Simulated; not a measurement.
## TiS3: relaxation of cell and atoms with PBEsol

TiS3:

```
CELL_PARAMETERS angstrom
4.94760 0.00000 0.00000
0.00000 3.37870 0.00000
-1.15954 0.00000 8.67071
ATOMIC_POSITIONS crystal
Ti 0.71280 0.75000 0.84900
Ti 0.28720 0.25000 0.15100
S 0.11170 0.75000 0.32700
S 0.88830 0.25000 0.67300
S 0.23990 0.75000 0.94860
S 0.76010 0.25000 0.05140
S 0.53860 0.75000 0.32360
S 0.46140 0.25000 0.67640
```

```
Program             : unnamed code
Task                : relaxation of cell and atoms
Functional          : PBEsol
Potentials or basis : built-in PAW
Cutoff              : 420 eV (not typed: the program's choice for these potentials)
k mesh              : 5 × 6 × 3
Occupations         : fermi-dirac, width 0.05 eV
Spin                : no spin polarisation
```

The relaxed volume is 18.11 Å³/atom, the relaxed cell is a = 4.895 Å, b = 3.371 Å, c = 8.853 Å, α = 90.00°, β = 97.18°, γ = 90.00° and the space group after relaxing (to 0.05 Å) is P2_1/m (No. 11). The energy gained by relaxing is 13.1 meV/atom, the ionic steps are 6 and the pressure after relaxing is 0.0 GPa. The largest force after relaxing is 0.011 eV/Å and the band gap on the k mesh is 0.18 eV, indirect (least direct gap 0.22 eV).

Forces in eV/Å, atoms in the order of the input:
```
Ti   0.007  0.000  0.001
Ti  -0.007  0.000 -0.001
S    0.007  0.000 -0.008
S   -0.007  0.000  0.008
S    0.004  0.000  0.005
S   -0.004  0.000 -0.005
S    0.000  0.000  0.007
S    0.000  0.000 -0.007
```

Step by step:
```tsv
step	energy change (eV)	largest force (eV/Å)	volume (Å³)
1	0.0000	1.1217	144.94
2	-0.0858	0.3043	146.28
3	-0.1031	0.0591	144.53
4	-0.1043	0.0257	144.79
5	-0.1046	0.0109	144.91
6	-0.1046	0.0109	144.91
```

Final structure:
```xyz
8
Lattice="4.8950 0.0000 0.0115 0.0000 3.3706 0.0000 -1.1271 0.0000 8.7805" Properties=species:S:1:pos:R:3 pbc="T T T"
Ti    2.5475    2.5280    7.4551
Ti    1.2204    0.8427    1.3369
S     0.1980    2.5280    2.8230
S     3.5699    0.8427    5.9690
S     0.0961    2.5280    8.3428
S     3.6718    0.8427    0.4492
S     2.2489    2.5280    2.8096
S     1.5190    0.8427    5.9824
```

Levels at points of the mesh, in eV from the valence-band top:
```
            k point  band 26  band 27  band 28  band 29  band 30  band 31  band 32  band 33  band 34  band 35
 (0.00, 0.00, 0.00)    -0.96    -0.63    -0.49    -0.02     0.00     0.33     0.61     2.24     2.40     2.71
(0.00, -0.50, 0.00)    -2.58    -2.26    -2.26    -1.17    -1.17     1.94     1.94     1.99     1.99     2.93
```

Wall time 17 s on 4 threads of Arm Neoverse V2 (shared host), peak memory 0.52 GiB.

Caveat: odd divisions of the mesh miss points on the zone boundary, where band edges often lie, so the gap on the mesh can be too wide; the plane-wave basis is chosen anew once the cell has moved, so the energies of steps on either side of that aren't comparable; this functional lacks dispersion, which binds the layers, so the pressure and a relaxed spacing across them are unreliable; the PAW data sets come from PBE, with cores solved anew for the run's functional, which leaves a small shift of forces and pressure. A k mesh can miss the band edges.
